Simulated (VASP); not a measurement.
# MgSe (F-43m) in VASP: notebook

One crystal, MgSe, is run at these levels: LDA; tasks: single point, relaxation of cell and atoms.

Program: VASP 6.6.1. These are calculated values, not measurements. Logs are shortened: lines on timing, memory, paths and dates and some standing lists are left out, and cuts for length are marked.

## 1. The structure

It takes space group F-43m (No. 216, cubic). Conventional cell: a = 5.871 Å, b = 5.871 Å, c = 5.871 Å, α = 90.00°, β = 90.00°, γ = 90.00°. Mg (site symmetry -43m) is surrounded by 4 Se at 2.54 Å. Se (site symmetry -43m) has 4 Mg at 2.54 Å as nearest neighbours.

The cell comes from a database or a generator and needn't be the stable form of this composition.

## 2. Single point, LDA

INCAR reads:

```
SYSTEM = MgSe
PREC = Accurate
ENCUT = 520
EDIFF = 1E-6
ISMEAR = 0
SIGMA = 0.02
LREAL = .False.
LASPH = .True.
NELM = 100
ALGO = Normal
ISIF = 2
LWAVE = .False.
LCHARG = .False.
NBANDS = 11
```

KPOINTS reads:

```
regular mesh
0
Gamma
  8 8 8
  0 0 0
```

POSCAR reads:

```
MgSe
1.0
    0.0000000000      2.9356600628      2.9356600628
    2.9356600628      0.0000000000      2.9356600628
    2.9356600628      2.9356600628      0.0000000000
Mg Se
1 1
Direct
    0.0000000000      0.0000000000      0.0000000000
    0.2500000000      0.2500000000      0.2500000000
```

Potentials or basis: VASP PAW LDA potentials, release 64 (Mg, Se).

The run is started by

```sh
$ cat potpaw_LDA.64/Mg/POTCAR potpaw_LDA.64/Se/POTCAR > POTCAR
$ mpirun -np 1 vasp_std > vasp.out
```

OUTCAR:

```text
SYSTEM = MgSe
   PREC = Accurate
   ENCUT = 520
   EDIFF = 1E-6
   ISMEAR = 0
   LREAL = .False.
   LASPH = .True.
   NELM = 100
   ISIF = 2

 ion  position               nearest neighbor table
   1  0.000  0.000  0.000-   2 2.54   2 2.54   2 2.54   2 2.54
   2  0.250  0.250  0.250-   1 2.54   1 2.54   1 2.54   1 2.54

  LATTYP: Found a face centered cubic cell.
 ALAT       =     5.8713201256

  Lattice vectors:

 A1 = (   0.0000000000,   2.9356600628,   2.9356600628)
 A2 = (   2.9356600628,   0.0000000000,   2.9356600628)
 A3 = (   2.9356600628,   2.9356600628,   0.0000000000)

Analysis of symmetry for initial positions (statically):
=====================================================================
 Subroutine PRICEL returns:
 Original cell was already a primitive cell.

 Routine SETGRP: Setting up the symmetry group for a
 face centered cubic supercell.

 Subroutine GETGRP returns: Found 24 space group operations
 (whereof 24 operations were pure point group operations)
 out of a pool of 48 trial point group operations.

The static configuration has the point symmetry T_d .

Analysis of symmetry for dynamics (positions and initial velocities):
=====================================================================
 Subroutine PRICEL returns:
 Original cell was already a primitive cell.

 Routine SETGRP: Setting up the symmetry group for a
 face centered cubic supercell.

 Subroutine GETGRP returns: Found 24 space group operations
 (whereof 24 operations were pure point group operations)
 out of a pool of 48 trial point group operations.

The dynamic configuration has the point symmetry T_d .

 Subroutine INISYM returns: Found 24 space group operations
 (whereof 24 operations are pure point group operations),
 and found     1 'primitive' translations

----------------------------------------------------------------------------------------

                                     Primitive cell

  volume of cell :      50.5996

  direct lattice vectors                    reciprocal lattice vectors
     0.000000000  2.935660063  2.935660063    -0.170319448  0.170319448  0.170319448
     2.935660063  0.000000000  2.935660063     0.170319448 -0.170319448  0.170319448
     2.935660063  2.935660063  0.000000000     0.170319448  0.170319448 -0.170319448

  length of vectors
     4.151650275  4.151650275  4.151650275     0.295001937  0.295001937  0.295001937

  position of ions in fractional coordinates (direct lattice)
     0.000000000  0.000000000  0.000000000
     0.250000000  0.250000000  0.250000000

  ion indices of the primitive-cell ions
   primitive index   ion index
                 1           1
                 2           2

----------------------------------------------------------------------------------------

 KPOINTS: regular mesh

Automatic generation of k-mesh.
 Grid dimensions read from file:
 generate k-points for:    8    8    8

 Generating k-lattice:

  Cartesian coordinates                     Fractional coordinates (reciprocal lattice)
    -0.021289931  0.021289931  0.021289931     0.125000000  0.000000000  0.000000000
     0.021289931 -0.021289931  0.021289931     0.000000000  0.125000000  0.000000000
     0.021289931  0.021289931 -0.021289931     0.000000000  0.000000000  0.125000000

  Length of vectors
     0.036875242  0.036875242  0.036875242

  Shift w.r.t. Gamma in fractional coordinates (k-lattice)
     0.000000000  0.000000000  0.000000000

 Subroutine IBZKPT returns following result:
 ===========================================

 Found     29 irreducible k-points:

 Following reciprocal coordinates:
            Coordinates               Weight
  0.000000  0.000000  0.000000      1.000000
  0.125000  0.000000  0.000000      8.000000
  0.250000  0.000000  0.000000      8.000000
  0.375000  0.000000  0.000000      8.000000
  0.500000  0.000000  0.000000      4.000000
  0.125000  0.125000  0.000000      6.000000
[... 16 lines left out ...]
  0.500000  0.250000  0.125000     48.000000
 -0.375000  0.250000  0.125000     24.000000
 [... further k-points ...]
   k-points           NKPTS =     29   k-points in BZ     NKDIM =     29   number of bands    NBANDS=     11
   number of dos      NEDOS =    301   number of ions     NIONS =      2
   total plane-waves  NPLWV =  32768
   dimension x,y,z NGX =    32 NGY =   32 NGZ =   32
   dimension x,y,z NGXF=    64 NGYF=   64 NGZF=   64
   ions per type =               1   1
   NGX,Y,Z   is equivalent  to a cutoff of  12.81, 12.81, 12.81 a.u.
   NGXF,Y,Z  is equivalent  to a cutoff of  25.63, 25.63, 25.63 a.u.
 SYSTEM =  MgSe
   PREC   = accura    normal or accurate (medium, high low for compatibility)
   ISTART =      0    job   : 0-new  1-cont  2-samecut
   ICHARG =      2    charge: 1-file 2-atom 10-const
   ISPIN  =      1    spin polarized calculation?
   LNONCOLLINEAR =      F non collinear calculations
   LSORBIT =      F    spin-orbit coupling
   LASPH  =      T    aspherical Exc in radial PAW
   ENCUT  =  520.0 eV  38.22 Ry    6.18 a.u.   7.72  7.72  7.72*2*pi/ulx,y,z
   NELM   =    100;   NELMIN=  2; NELMDL= -5     # of ELM steps
   EDIFF  = 0.1E-05   stopping-criterion for ELM
   LREAL  =      F    real-space projection
   EDIFFG = 0.1E-04   stopping-criterion for IOM
   NSW    =      0    number of steps for IOM
   IBRION =     -1    ionic relax: 0-MD 1-quasi-New 2-CG
   NFREE  =      0    steps in history (QN), initial steepest desc. (CG)
   ISIF   =      2    stress and relaxation
   ISYM   =      2    0-nonsym 1-usesym 2-fastsym
   POTIM  = 0.5000    time-step for ionic-motion
   TEBEG  =    0.0;   TEEND  =   0.0 temperature during run
   PSTRESS=    0.0 pullay stress
   NELECT =       8.0000    total number of electrons
   NUPDOWN=      -1.0000    fix difference up-down
   EMIN   =  10.00;   EMAX   =-10.00  energy-range for DOS
   EFERMI =   0.00;   METHOD = LEGACY
   ISMEAR =     0;   SIGMA  =   0.02  broadening in eV -4-tet -1-fermi 0-gaus
   EFERMI_NEDOS =   21; number of points for ismear=-14 and -15
   IALGO  =     38    algorithm
   IMIX   =      4    mixing-type and parameters
     AMIX     =   0.40;   BMIX     =  1.00
     AMIX_MAG =   1.60;   BMIX_MAG =  1.00
  volume/ion in A,a.u.               =      25.30       170.73
  Fermi-wavevector in a.u.,A,eV,Ry     =   0.885229  1.672841 10.661943  0.783631
  Thomas-Fermi vector in A             =   2.006235
   LORBIT       =      0    0 simple, 1 ext, 2 COOP (PROOUT), +10 PAW based schemes
   GGA     = CA    functional components
   LHFCALC =     F    Hartree Fock is set to
   AEXX    =    0.0000 exact exchange contribution
   IVDW    =     0    specifies the selected vdW correction
   LEPSILON=     F    determine dielectric tensor
   LRPA    =     F    only Hartree local field effects (RPA)
 non-spin polarized calculation
 Gauss-broadening in eV      SIGMA  =   0.02
  energy-cutoff  :      520.00
  volume of cell :       50.60
 maximum number of plane-waves:      1380
   NGX = 15   NGY = 15   NGZ = 15

 number of electron       7.9999998 magnetization

 Free energy of the ion-electron system (eV)
  ---------------------------------------------------
  ext. energy  EPLUGINS =         0.00000000
  ---------------------------------------------------
  free energy    TOTEN  =        -8.47051245 eV

  energy without entropy =       -8.47051245  energy(sigma->0) =       -8.47051245

 E-fermi :   0.9403     XC(G=0):  -8.6604

 val. band max:        0.8045887985   @ k =   0.0000   0.0000   0.0000
 cond. band min:       3.3713212463   @ k =   0.0000   0.0000   0.0000
 fundamental gap:      2.5667324478
 Fermi energy:         0.9402606247

 k-point     1 :       0.0000    0.0000    0.0000
  band No.  band energies     occupation
      1     -10.9637      2.00000
      2       0.8046      2.00000
      3       0.8046      2.00000
      4       0.8046      2.00000
      5       3.3713      0.00000
      6       7.8857      0.00000
      7       7.8857      0.00000
      8       7.8857      0.00000
      9      11.1392      0.00000
     10      11.1392      0.00000
     11      12.4393      0.00000

 k-point     2 :       0.1250    0.0000    0.0000
  band No.  band energies     occupation
      1     -10.8844      2.00000
      2      -0.0246      2.00000
      3       0.7406      2.00000
      4       0.7406      2.00000
      5       4.1480      0.00000
      6       7.7197      0.00000
      7       8.0667      0.00000
      8       8.0667      0.00000
      9      10.5563      0.00000
     10      10.5563      0.00000
     11      12.4073      0.00000

 k-point     3 :       0.2500    0.0000    0.0000
  band No.  band energies     occupation
      1     -10.6800      2.00000
      2      -1.2918      2.00000
      3       0.5977      2.00000
      4       0.5977      2.00000
      5       4.9400      0.00000
      6       7.9678      0.00000
      7       8.1417      0.00000
      8       8.1417      0.00000
      9      10.5352      0.00000
     10      10.5352      0.00000
     11      11.5972      0.00000

 k-point     4 :       0.3750    0.0000    0.0000
  band No.  band energies     occupation
      1     -10.4532      2.00000
      2      -2.2426      2.00000
      3       0.4686      2.00000
      4       0.4686      2.00000
      5       5.0070      0.00000
      6       7.8262      0.00000
      7       7.8262      0.00000
      8       8.7170      0.00000
      9      11.6520      0.00000
     10      11.8228      0.00000
     11      11.8228      0.00000
[... 239 lines left out ...]
 k-point    22 :       0.3750    0.2500    0.1250
  band No.  band energies     occupation
      1     -10.5219      2.00000
      2      -1.5150      2.00000
      3      -0.1721      2.00000
      4       0.3580      2.00000
      5       5.8688      0.00000
      6       6.8582      0.00000
      7       7.6775      0.00000
      8       9.2215      0.00000
      9       9.8834      0.00000
     10      12.4813      0.00000
     11      14.1117      0.00000

 k-point    23 :       0.5000    0.2500    0.1250
  band No.  band energies     occupation
      1     -10.3338      2.00000
      2      -2.0289      2.00000
      3      -0.5628      2.00000
      4       0.1565      2.00000
      5       6.1073      0.00000
      6       6.8010      0.00000
      7       8.0287      0.00000
      8       9.1687      0.00000
      9      10.9608      0.00000
     10      13.0586      0.00000
     11      14.0314      0.00000

 k-point    24 :      -0.3750    0.2500    0.1250
  band No.  band energies     occupation
      1     -10.2508      2.00000
      2      -2.2471      2.00000
      3      -0.6800      2.00000
      4       0.0506      2.00000
      5       6.1639      0.00000
      6       6.5451      0.00000
      7       8.9196      0.00000
      8       9.1420      0.00000
      9      11.0850      0.00000
     10      12.7324      0.00000
     11      14.3327      0.00000

 [... further k-points ...]

------------------------ aborting loop because EDIFF is reached ----------------------------------------

  FORCE on cell =-STRESS in cart. coord.  units (eV):
  Direction    XX          YY          ZZ          XY          YZ          ZX
  --------------------------------------------------------------------------------------
  -------------------------------------------------------------------------------------
  Total       -0.0438471     -0.0438471     -0.0438471      0.0000000      0.0000000     -0.0000000
  in kB       -1.3883668     -1.3883668     -1.3883668      0.0000000      0.0000000     -0.0000000
  external PRESSURE =      -1.3883668 kB  Pullay stress =       0.0000000 kB

 VOLUME and BASIS-vectors are now :
 -----------------------------------------------------------------------------
  energy-cutoff  :      520.00
  volume of cell :       50.60
      direct lattice vectors                 reciprocal lattice vectors
     0.000000000  2.935660063  2.935660063    -0.170319448  0.170319448  0.170319448
     2.935660063  0.000000000  2.935660063     0.170319448 -0.170319448  0.170319448
     2.935660063  2.935660063  0.000000000     0.170319448  0.170319448 -0.170319448

 POSITION                                       TOTAL-FORCE (eV/Angst)
 -----------------------------------------------------------------------------------
      0.00000      0.00000      0.00000         0.000000      0.000000      0.000000
      1.46783      1.46783      1.46783        -0.000000     -0.000000     -0.000000
 -----------------------------------------------------------------------------------
    total drift:                               -0.000000     -0.000000     -0.000000

  FREE ENERGIE OF THE ION-ELECTRON SYSTEM (eV)
  ---------------------------------------------------
  free  energy   TOTEN  =        -8.4705124540 eV

  energy  without entropy=       -8.4705124540  energy(sigma->0) =       -8.47051245
```

It took 7.2 s on 1 thread of Intel Xeon Platinum 8559C (Emerald Rapids), shared host; peak memory 0.15 GiB.

Results:

```
Free energy            : -8.4705 eV
Pressure               : -0.1 GPa
Band gap on the k mesh : 2.57 eV, direct
```

A hybrid or GW would open this gap; LDA tends to underestimate it.

[end of part 1 of 2]
